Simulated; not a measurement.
**Band structure of Ge**

```yaml
crystal:
  lattice:
    - [0.00000, 2.83743, 2.83743]
    - [2.83743, 0.00000, 2.83743]
    - [2.83743, 2.83743, 0.00000]
  atoms:
    - { symbol: Ge, position: [0.00000, 0.00000, 0.00000] }
    - { symbol: Ge, position: [0.25000, 0.25000, 0.25000] }
```

Atom numbers follow the list: Ge1, Ge2.

Structure from Materials Project entry mp-32 (possibly hypothetical), not relaxed further.

The calculation used an electronic-structure code, DFT, r2SCAN, all-electron LAPW, scalar-relativistic.

Sampling and basis: a Γ-centred 11×11×11 k mesh, Fermi–Dirac smearing of 0.05 eV, basis error target 1 meV/atom, no spin polarisation.

Points in fractions of the reciprocal vectors of this cell: Γ (0, 0, 0), X (0.5, 0, 0.5), U (0.625, 0.25, 0.625), K (0.375, 0.375, 0.75), L (0.5, 0.5, 0.5), W (0.5, 0.25, 0.75). The path joins them by straight lines in the order Γ–X–U–K–Γ–L–W–X; legs that retrace an earlier one aren't tabulated. Energies are in eV from the top of the valence band.

Q: Metal or insulator at this level of theory?

A: An insulator or semiconductor: gap 0.36 eV, direct at Γ (so small a gap may close at points that the mesh and path miss).

Q: Tabulate bands 18 to 25, counted from the lowest band of the run, along the path.

A: 
```
k (1/Å)  point  band 18  band 19  band 20  band 21  band 22  band 23  band 24  band 25
   0.00      Γ   -25.17   -13.23     0.00     0.00     0.00     0.36     2.72     2.72
   0.28          -25.16   -12.96    -2.35    -0.90    -0.90     2.10     2.53     3.96
   0.55          -25.16   -12.18    -4.80    -2.11    -2.11     1.23     3.05     6.16
   0.83          -25.14   -10.89    -7.10    -2.91    -2.91     0.80     1.84     8.49
   1.11      X   -25.13    -9.17    -9.17    -3.19    -3.19     0.99     0.99    10.05
   1.21          -25.13    -9.20    -9.13    -3.37    -3.16     1.02     1.30     9.74
   1.30          -25.12    -9.28    -9.02    -3.76    -3.07     1.10     2.09     9.10
   1.40          -25.12    -9.43    -8.83    -4.16    -2.93     1.23     3.17     8.38
   1.50      U   -25.12    -9.67    -8.56    -4.45    -2.74     1.41     4.41     7.68
   1.67          -25.12    -9.82    -8.38    -4.43    -2.97     2.18     5.13     6.01
   1.84          -25.12    -9.88    -8.30    -4.32    -3.26     3.64     4.11     6.02
   2.01          -25.12    -9.82    -8.38    -4.43    -2.97     2.18     5.13     6.01
   2.18      K   -25.12    -9.67    -8.56    -4.45    -2.74     1.41     4.41     7.68
   2.47          -25.12   -10.82    -7.28    -4.30    -1.90     2.06     5.67     6.01
   2.76          -25.14   -12.08    -5.33    -2.99    -0.92     2.26     4.05     4.38
   3.06          -25.15   -12.93    -2.75    -1.16    -0.22     1.77     3.06     3.23
   3.35      Γ   -25.17   -13.23     0.00     0.00     0.00     0.36     2.72     2.72
   3.59          -25.16   -13.03    -2.34    -0.35    -0.35     1.29     3.19     3.19
   3.83          -25.15   -12.45    -4.81    -0.92    -0.92     0.93     3.85     3.85
   4.07          -25.15   -11.61    -6.85    -1.33    -1.33     0.56     4.02     4.02
   4.31      L   -25.15   -11.06    -7.82    -1.47    -1.47     0.44     4.00     4.00
   4.51          -25.14   -10.92    -7.80    -2.55    -1.72     1.49     3.78     4.54
   4.70          -25.12   -10.52    -7.87    -3.81    -2.39     2.66     3.70     6.14
   4.90          -25.12    -9.88    -8.30    -4.32    -3.26     3.64     4.11     6.02
   5.09      W   -25.12    -9.07    -9.07    -4.01    -4.01     4.66     4.66     5.05
   5.23          -25.12    -9.09    -9.09    -3.91    -3.91     3.41     3.41     6.45
   5.37          -25.13    -9.12    -9.12    -3.65    -3.65     2.20     2.20     8.06
   5.51          -25.13    -9.16    -9.16    -3.34    -3.34     1.33     1.33     9.47
   5.65      X   -25.13    -9.17    -9.17    -3.19    -3.19     0.99     0.99    10.05
```

Kohn–Sham gaps of semilocal functionals usually fall short of measured ones.

Cost: the run behind this (2 atoms in its input) needed 26 s of wall time on one thread (processor not recorded). The program was a development build.
